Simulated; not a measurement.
# LiMnO2, relaxed, part 2 of 2

The start is LiMnO2, a crystal from a database, its volume scaled a little. Where does it settle when we relax cell and atoms, and what is it like there?

DFT, r2SCAN, collinear spin, plane waves, PAW. Relaxing cell and atoms. The steps go on from the part before.

### 3 More of the same log

Output, continued:

```text
SCF iter   7: F=-10499.527158 eV  HF=-10499.527157 eV  |F-HF|=9.97e-7  |Δ(HF+E_count)|=   3.33e-6  Δρ=4.49e-5 (↑4.49e-5 ↓4.49e-5)  dr2=6.94e-7  dr2_τ=5.67e-8  dr2_m=1.05e-6  M=0.000 μB ∫|m|=7.899 μB  β_m=0.30  ethr=1.33e-9  ⟨swp⟩=7.5  Hψ=12448  notcnv=0  κ⁻¹=4.2e-5(r=6)
SCF iter   8: F=-10499.527159 eV  HF=-10499.527158 eV  |F-HF|=3.24e-7  |Δ(HF+E_count)|=   1.23e-6  Δρ=2.23e-5 (↑2.23e-5 ↓2.23e-5)  dr2=1.33e-7  dr2_τ=1.62e-8  dr2_m=2.18e-7  M=-0.000 μB ∫|m|=7.898 μB  ethr=1.16e-9  ⟨swp⟩=9.1  Hψ=13608  notcnv=0
SCF 3 converged in 8 iterations: F = -10499.527159 eV  dr2 = 1.33e-7
relax step   3: F+E_penalty+E_count = -10499.52715880 eV  Δ(F+E_penalty+E_count) = -2.026e-2 eV  max|allowed force component| = 8.206e-2 eV/Å  Δτ_max = 0.0125 Å  P = +0.323 GPa  Ω = 73.598 Å³  energy of the carried Pulay correction = +9.783e-4 eV  (8 SCF iters, dr2 threshold 8.00e-7 eV, accepted)
[... 12 lines left out ...]
relax step   4: F+E_penalty+E_count = -10499.53080326 eV  Δ(F+E_penalty+E_count) = -3.644e-3 eV  max|allowed force component| = 5.666e-2 eV/Å  Δτ_max = 0.0052 Å  P = +0.249 GPa  Ω = 73.839 Å³  energy of the carried Pulay correction = +7.979e-4 eV  (6 SCF iters, dr2 threshold 8.00e-7 eV, accepted)
[... 12 lines left out ...]
relax step   5: F+E_penalty+E_count = -10499.53205585 eV  Δ(F+E_penalty+E_count) = -1.253e-3 eV  max|allowed force component| = 1.071e-2 eV/Å  Δτ_max = 0.0074 Å  P = +0.077 GPa  Ω = 73.968 Å³  energy of the carried Pulay correction = +7.017e-4 eV  (7 SCF iters, dr2 threshold 8.00e-7 eV, accepted)
[... 11 lines left out ...]
relax step   6: F+E_penalty+E_count = -10499.53202484 eV  Δ(F+E_penalty+E_count) = +3.101e-5 eV  max|allowed force component| = 1.968e-3 eV/Å  Δτ_max = 0.0010 Å  P = -0.020 GPa  Ω = 74.034 Å³  energy of the carried Pulay correction = +6.524e-4 eV  (6 SCF iters, dr2 threshold 2.38e-8 eV, accepted)
Initial wavefunctions: pseudopotential atomic-orbital guess (no wavefunctions were taken with the density)
iter 1 solved again at ethr=5.77e-8 eV; its pass at ethr=3.10e-3 eV (dr2=3.46e-5 eV) is discarded
SCF iter   1: F=-10499.531274 eV  HF=-10499.531231 eV  |F-HF|=4.30e-5  |Δ(HF+E_count)|=         —  Δρ=6.37e-5 (↑6.37e-5 ↓6.37e-5)  dr2=5.75e-7  dr2_τ=4.95e-7  dr2_m=9.38e-8  M=-0.000 μB ∫|m|=7.896 μB  β_m=0.30  ethr=5.77e-8  ⟨swp⟩=3.0  Hψ=13518  notcnv=0
preconditioner: auto → Resta (q_TF=auto, 2.634 Å⁻¹)  ε∞=4.8  [insulator: Δε(μ)=1.305 eV  Ē_g=14.050 eV  σ=0.100 eV  W_gap=1.00  n_scr=24 (ndim 8)  ℏωp=27.3 eV  f_vac=0.000  D(μ)=0.01/eV (n_scr^D=0)  ε∞_Penn≈4.8]
spin=Collinear: Resta preconditioning applied to the charge; magnetization (m = ρ↑ − ρ↓) channel mixes plain (no charge-response kernel on spin).
SCF iter   2: F=-10499.531266 eV  HF=-10499.531250 eV  |F-HF|=1.53e-5  |Δ(HF+E_count)|=   1.94e-5  Δρ=4.51e-5 (↑4.51e-5 ↓4.51e-5)  dr2=2.95e-7  dr2_τ=7.71e-7  dr2_m=4.85e-8  M=-0.000 μB ∫|m|=7.896 μB  β_m=0.30  ethr=9.58e-10  ⟨swp⟩=2.0  Hψ=3348  notcnv=0  κ⁻¹=1.0e0(r=1)
SCF iter   3: F=-10499.531266 eV  HF=-10499.531263 eV  |F-HF|=2.91e-6  |Δ(HF+E_count)|=   1.26e-5  Δρ=1.96e-5 (↑1.96e-5 ↓1.96e-5)  dr2=6.40e-8  dr2_τ=1.41e-7  dr2_m=1.01e-8  M=-0.000 μB ∫|m|=7.896 μB  β_m=0.30  ethr=4.92e-10  ⟨swp⟩=2.0  Hψ=3024  notcnv=0  κ⁻¹=3.6e-1(r=2)
SCF iter   4: F=-10499.531266 eV  HF=-10499.531266 eV  |F-HF|=3.49e-9  |Δ(HF+E_count)|=   2.95e-6  Δρ=1.60e-6 (↑1.60e-6 ↓1.60e-6)  dr2=2.56e-9  dr2_τ=3.22e-10  dr2_m=4.51e-10  M=0.000 μB ∫|m|=7.896 μB  β_m=0.30  ethr=1.07e-10  ⟨swp⟩=2.0  Hψ=3464  notcnv=0  κ⁻¹=3.9e-3(r=3)
SCF iter   5: F=-10499.531266 eV  HF=-10499.531266 eV  |F-HF|=1.70e-9  |Δ(HF+E_count)|=   2.68e-9  Δρ=9.32e-7 (↑9.32e-7 ↓9.31e-7)  dr2=8.84e-10  dr2_τ=1.06e-10  dr2_m=1.49e-10  M=-0.000 μB ∫|m|=7.896 μB  β_m=0.30  ethr=4.27e-12  ⟨swp⟩=2.7  Hψ=3570  notcnv=0  κ⁻¹=6.7e-4(r=4)
SCF iter   6: F=-10499.531266 eV  HF=-10499.531266 eV  |F-HF|=3.55e-10  |Δ(HF+E_count)|=   1.59e-9  Δρ=4.38e-7 (↑4.38e-7 ↓4.38e-7)  dr2=2.45e-10  dr2_τ=1.59e-11  dr2_m=2.39e-11  M=0.000 μB ∫|m|=7.896 μB  β_m=0.30  ethr=1.47e-12  ⟨swp⟩=2.5  Hψ=3340  notcnv=0  κ⁻¹=6.8e-5(r=5)
SCF iter   7: F=-10499.531266 eV  HF=-10499.531266 eV  |F-HF|=1.82e-11  |Δ(HF+E_count)|=  3.86e-10  Δρ=1.52e-7 (↑1.52e-7 ↓1.52e-7)  dr2=4.70e-11  dr2_τ=7.28e-13  dr2_m=1.66e-12  M=0.000 μB ∫|m|=7.896 μB  ethr=1.00e-12  ⟨swp⟩=5.5  Hψ=8409  notcnv=0
SCF 7 converged in 7 iterations: F = -10499.531266 eV  dr2 = 4.70e-11
relax step   7: F+E_penalty+E_count = -10499.53126587 eV  Δ(F+E_penalty+E_count) = +7.590e-4 eV  max|allowed force component| = 2.004e-3 eV/Å  Δτ_max = 0.0000 Å  P = -0.016 GPa  Ω = 74.034 Å³  stress off target by 2.82e-2 GPa  SCF on the basis re-selected at this cell (its energy is not comparable with the rows above)  (7 SCF iters)
basis re-selected at this cell: Δ(F+E_penalty+E_count) = +7.590e-4 eV, ΔP = +0.004 GPa vs the last step (what re-selecting the basis moved, of the pressure what is left beyond the Pulay correction that the steps carried, after the strain that the cell walked since its last selection, with what the two solves' SCF thresholds leave and, on support functions, any second-order correction that the steps lacked; it is no measure of the basis error at this ecutwfc). This SCF's stress stands 2.82e-2 GPa from its target on what of the cell is left free (relax.cell.stress_tol is 5.00e-2 GPa) and its largest allowed force component is 2.00e-3 eV/Å (relax.f_tol is 3.00e-2 eV/Å): within both
SCF converged after 7 iterations
Stability not checked: this state was not tested for a lower state beside it, because the mixer in use, unlike msr1, does not test its closes by its own steps (another_mixer; see scf.mixing.algorithm and scf.lower_state_search)
Magnetization: 0.0000 μB (30.0000 up, 30.0000 down)
Absolute magnetization: 7.9023 μB (∫|ρ↑−ρ↓|, with the PAW one-centre terms)
Spin contamination: 4.0059 ħ² per cell (⟨S²⟩ above its minimum at these occupations)
Per-site moments (μB) at R_I (Å): [(-0.0006541033847737934, 0.8390769413962031), (0.0006541031296663512, 0.839076940977736), (3.207704477959191, 0.7823829943512272), (-3.207704478301639, 0.7823829941080768), (-0.058135614274519916, 0.7823829941080768), (0.05813561819706683, 0.7823829943512272), (0.05832720143063834, 0.7988261346559841), (-0.05832720070847345, 0.7988261361455045)]
Free energy (F): -10499.531266 eV
Harris-Foulkes:  -10499.531266 eV  (|F-HF|=1.82e-11)
Internal energy: -10499.530304 eV  (E = F + TS)
E sigma→0 (E₀):  -10499.530785 eV
Entropy (-TS):   -0.000962 eV (-0.120 meV/atom)
Fermi energy:    10.206025 eV
--- Per-component energies (eV) ---
  E_band       = -833.173246
  E_kinetic    = 1350.016943
  E_local      = -6524.461751  (includes V_loc(G=0)·N_el)
  E_nonlocal   = 617.393649
  E_hartree    = 2628.184317
  E_xc         = -534.370914
  E_vxc        = -775.837203  (∫ρ·V_xc dr)
  E_paw        = -3305.657554  (= ΣΔE_a)
  E_vpaw       = -807.736234  (= ΣTr[D̂ρ^β])
  E_aug_tail   = 0.003862  (compensation charges beyond the density's cutoff)
  E_vtau       = 51.079160  (kinetic-family band-sum trace: ∫τ·v_τ [+ j·A + Jᵃ·Aᵃ] dr)
  E_ewald      = -4729.945007
  E_core_change = -0.693850  (= ΣΔE_core)
  E_smearing   = -0.000962  (= −TS)
  E_closure    = -0.000000  (closes the sum)
  Σ components = -10499.531266   (vs F -10499.531266, Δ=0.00e0)
--- Forces (eV/Å), atoms counted from 1 ---
  atom   1  Li    -0.00000000    -0.00000000    -0.00005290
  atom   2  Li     0.00000000     0.00000000     0.00005289
  atom   3  Mn    -0.00000000     0.00000000    -0.00181739
  atom   4  Mn     0.00000000     0.00000000     0.00181735
  atom   5  O      0.00000000     0.00000000    -0.00200367
  atom   6  O     -0.00000000    -0.00000000     0.00200362
  atom   7  O     -0.00000000    -0.00000000     0.00012075
  atom   8  O      0.00000000     0.00000000    -0.00012066
  max |Σ_I F_I| component: 2.95e-9 eV/Å
--- Stress (GPa, compression-positive) ---
       -0.009511       0.000000       0.000000
        0.000000      -0.028245      -0.000000
        0.000000      -0.000000      -0.010669
  P = ⅓ Tr σ = -0.0161 GPa (-0.161 kbar)
--- Band table (eV; the first three rows and the last of 48) ---
  k-point 0 ↑: bands = ["-75.7828", "-70.5523", "-43.2709", "-43.2443", "-43.1777", "-38.3782", "-38.3073", "-37.3785", "-36.6311", "-36.6154", "-11.1484", "-10.2150", "-9.7973", "-9.7260", "2.3850", "2.9932", "3.2946", "3.8763", "4.1445", "4.7485", "5.2891", "6.1198", "6.3063", "6.5273", "6.6167", "6.9265", "7.0540", "7.2170", "7.7763", "8.1993", "11.2256", "11.6578", "11.9232", "11.9447", "12.5379", "13.6984", "14.8801", "18.8561", "19.1006", "19.6893", "20.0333", "21.1930", "21.2436"]
  k-point 1 ↑: bands = ["-75.7828", "-70.5522", "-43.2709", "-43.2443", "-43.1777", "-38.3784", "-38.3072", "-37.3784", "-36.6308", "-36.6154", "-11.0791", "-10.2935", "-9.9414", "-9.5904", "2.5312", "3.0807", "3.6638", "3.8474", "3.8852", "4.6926", "5.6195", "5.8139", "6.1445", "6.4842", "6.6169", "6.6365", "6.9542", "7.0425", "7.8839", "8.3080", "11.3414", "11.5711", "11.9445", "12.0078", "12.5079", "13.6165", "15.6223", "17.4227", "19.5906", "20.3534", "20.4654", "21.5283", "21.6824"]
  k-point 2 ↑: bands = ["-75.7828", "-70.5523", "-43.2710", "-43.2443", "-43.1777", "-38.3782", "-38.3073", "-37.3789", "-36.6287", "-36.6176", "-11.0110", "-10.3497", "-9.7903", "-9.7204", "2.2842", "2.8267", "3.2588", "3.8748", "4.5404", "4.7140", "4.9493", "5.8982", "6.2532", "6.4771", "6.6514", "6.7061", "6.9531", "7.1066", "8.1359", "8.8077", "11.2519", "11.5821", "12.0884", "12.4786", "12.7995", "13.7023", "15.4232", "17.4879", "17.6316", "19.1684", "21.4404", "21.6814", "22.3136"]
  k-point 23 ↓: bands = ["-75.7719", "-70.5387", "-43.3034", "-43.2612", "-43.2239", "-38.4708", "-38.3468", "-37.3657", "-36.6057", "-36.6053", "-10.0080", "-9.9318", "-9.7469", "-9.6027", "2.4647", "2.5279", "3.6523", "3.8580", "4.0691", "4.3715", "4.6261", "5.0522", "5.0966", "5.4033", "5.8920", "6.4642", "6.7847", "7.1203", "8.0962", "9.5336", "10.9420", "11.7348", "12.1898", "12.5588", "13.4599", "13.5647", "17.5011", "17.7130", "19.4497", "19.7297", "21.6500", "21.8734", "22.3651"]
--- Relaxed structure (6 steps of the walk, 6 accepted, 1 SCFs on fresh bases) ---
  F+E_penalty+E_count = -10499.53126587 eV   max|allowed force component| = 2.004e-3 eV/Å   (the final SCF, on the basis selected at the relaxed cell)
  cell:  # Å, volume = 74.0341 Å³
    - [2.798411828138752, -2.187420334889779e-18, 4.000129429501844e-18]
    - [-3.546957429019159e-18, 4.6455352246225186, -3.911617088832086e-33]
    - [8.192709865803828e-18, -4.940673277053569e-33, 5.6948794463188674]
  atoms:
    - { symbol: Li, position: [0.25, 0.24999999999999997, 0.11893230952692875] }
    - { symbol: Li, position: [0.7500000000000001, 0.7499999999999999, 0.8810676909630849] }
    - { symbol: Mn, position: [0.25, 0.24999999999999997, 0.6348254860309156] }
    - { symbol: Mn, position: [0.7500000000000001, 0.7499999999999999, 0.36517451406036006] }
    - { symbol: O, position: [0.25, 0.7499999999999999, 0.14032610498003803] }
    - { symbol: O, position: [0.7500000000000001, 0.24999999999999997, 0.8596738952645537] }
    - { symbol: O, position: [0.25, 0.7499999999999999, 0.6002665904887419] }
    - { symbol: O, position: [0.7500000000000001, 0.24999999999999997, 0.3997334086853768] }
--- Löwdin populations: 8 sites ---
  site symbol       q [e]    m [muB]
     0     Li      2.2701     0.0001
     1     Li      2.2701    -0.0001
     2     Mn     13.6233     3.6948
     3     Mn     13.6233    -3.6948
     4      O      6.9617    -0.0875
     5      O      6.9617     0.0875
     6      O      6.9746     0.0519
     7      O      6.9746    -0.0519
  spilling = 0.005679 (of n_electrons = 60.000000)
--- Bader charges: 8 sites ---
  site symbol  charge [e]  shift [e]    m [muB]
     0     Li      0.9061     0.0007    -0.0002
     1     Li      0.9061     0.0007     0.0002
     2     Mn      1.7499     0.0051     3.6694
     3     Mn      1.7499     0.0051    -3.6694
     4      O     -1.3250     0.0036    -0.1009
     5      O     -1.3250     0.0036     0.1009
     6      O     -1.3310     0.0022     0.0451
     7      O     -1.3310     0.0022    -0.0451
  estimated error of the sums over rays = 2.3e-4 e
```

It took 2.1 min on 2 threads of Intel Xeon Platinum 8488C (Sapphire Rapids), shared host; peak memory 0.66 GiB.

The steps of the relaxation:

```csv
step,energy from step 1 (eV/cell),largest force component (eV/Å),pressure (GPa),volume (Å³)
1,0.0000,0.7008,-4.73,74.91
2,-0.0563,0.4076,-2.05,74.11
3,-0.0765,0.0821,0.32,73.60
4,-0.0802,0.0567,0.25,73.84
5,-0.0814,0.0107,0.08,73.97
6,-0.0814,0.0020,-0.02,74.03
7,-0.0807,0.0020,-0.02,74.03
```

Step 1 is the start. Step 7 repeats the geometry before on a plane-wave basis chosen anew for that cell, so the energy can jump there without any move; the table keeps such jumps.

| input's cell | before | after | change |
| --- | --- | --- | --- |
| a (Å) | 2.826 | 2.798 | -1.0 % |
| b (Å) | 4.582 | 4.646 | +1.4 % |
| c (Å) | 5.787 | 5.695 | -1.6 % |
| volume (Å³/atom) | 9.36 | 9.25 | -1.2 % |

The largest move, 0.05 Å, apart from the change of the cell, is shared by several atoms, Mn4 among them.

### 4 Density of states

States per cell by energy window, from dos.tsv and pdos.tsv (tetrahedra; eV from the Fermi level):

```csv
from,to,total,up,down,Mn d,O p
-8.0,-7.0,3.34,1.68,1.68,0.95,2.14
-7.0,-6.0,6.22,3.11,3.11,1.68,4.18
-6.0,-5.0,5.54,2.76,2.76,1.47,3.86
-5.0,-4.0,5.51,2.75,2.75,1.11,4.19
-4.0,-3.0,5.21,2.61,2.61,1.69,3.39
-3.0,-2.0,4.30,2.16,2.16,2.24,1.91
-2.0,-1.0,1.38,0.69,0.69,0.70,0.62
-1.0,0.0,0.49,0.24,0.24,0.25,0.22
0.0,1.0,1.39,0.70,0.70,0.83,0.45
1.0,2.0,4.96,2.48,2.48,4.11,0.72
2.0,3.0,3.24,1.62,1.62,2.71,0.40
3.0,4.0,2.40,1.20,1.20,1.67,0.57
```

On the mesh the valence top lies at -0.65 eV and the conduction bottom at 0.66 eV on this scale.

### 5 Populations, charges, moments

Gathered by element (positive charge: electrons given up): Löwdin charges also hold the electrons that the projection spills.

```csv
element,atoms,Bader charge (e),Bader volume (Å³),Löwdin charge (e),"Bader moment, size (μB)"
Li,2,+0.91,3.0,+0.73,0.00
Mn,2,+1.75,7.9,+1.38,3.67
O,4,-1.33 to -1.32,12.2 to 13.9,-0.98 to -0.96,0.05 to 0.10
```

The Löwdin projection spills 0.6 % of the electrons and depends on the orbitals chosen; where it disagrees with Bader's partition, neither is an observable.

The main site moments: Mn3 up, Mn4 down.

### 6 Fields in real space

Maps in the plane spanned by a and c at height 0.250 along b (axes of the input's cell), one cell: a runs left to right (8 points from zero), c bottom to top (17 points), 90° apart. These are the smooth PAW fields, not the true ones near the nuclei.

Valence density. Ten steps from '0' (0.07 e/Å³) to '9' (27.60 e/Å³), finer at the low end (step k begins (100^(k/10) - 1)/99 of the way up):
```
20002454
31013676
31113666
23432454
36863222
48984111
37973111
24542232
31113565
31013676
31013565
10001343
00000111
03530000
05750000
03530000
10001222
```

ELF. Ten even steps from '0' (0.01) to '9' (1.00):
```
72027888
73037737
71017737
31313777
15751353
37973010
27872121
13531676
61116868
83038626
73037757
71017888
20002676
06960010
09990000
04940343
30003787
```

Atoms within 0.2 Å of the plane, in fractions of a and c: Li at (0.25, 0.12), Mn at (0.25, 0.63), O at (0.75, 0.86), O at (0.75, 0.40).

Along short contacts, where the density is least:

```csv
contact,length (Å),minimum at (fraction),density (e/Å³),ELF
Mn3–O6,1.897,deep in a PAW sphere,–,–
Li1–O6,2.034,deep in a PAW sphere,–,–
```

### 7 Results

The summary covers parts 1 to 2.

```
                                      quantity                                                                      value
                                         moves                                                                          5
                                 energy gained                                                              10.2 meV/atom
                                  largest move                                                                0.05 Å (Mn)
          space group (0.01 Å), before / after                                                                Pmmn / Pmmn
                                          cell  a = 2.798 Å, b = 4.646 Å, c = 5.695 Å, α = 90.00°, β = 90.00°, γ = 90.00°
                                        volume                                                      9.25 Å³/atom (-1.2 %)
                           pressure at the end                                                                  -0.02 GPa
formation energy (elements from separate runs)                                                              -2.19 eV/atom
                                    gap (mesh)                                                          1.30 eV, indirect
                              least direct gap                                                                    1.41 eV
                                 Bader charges                                     Li +0.91, Mn +1.75, O -1.33 to -1.32 e
                                    net moment                                                           0.00 μB per cell
                                largest moment                                                3.67 μB on Mn (Bader basin)
```

The volume shrank by 1.2 %, and the largest move of an atom is 0.05 Å apart from the change of the cell; the energy fell by 10.2 meV per atom. The run held to 4 symmetry operations, so a lower structure without them is not ruled out. The levels show a gap of 1.30 eV, with the least direct gap at 1.41 eV; within 0.7 eV of the edges the states project mainly on Mn d (52 %) and O p (44 %) below and Mn d (68 %) and O p (27 %) above. Set against separate runs on the elements (Li bcc, alpha-Mn (A12), O2 molecule), it forms at -2.19 eV per atom, so it holds against falling apart into elements. The moments, up to 3.67 μB on Mn, are compensated: the net moment is 0.00 μB per cell against 7.90 μB of absolute spin density.

Keep in mind: one start, so the state may not be the lowest.
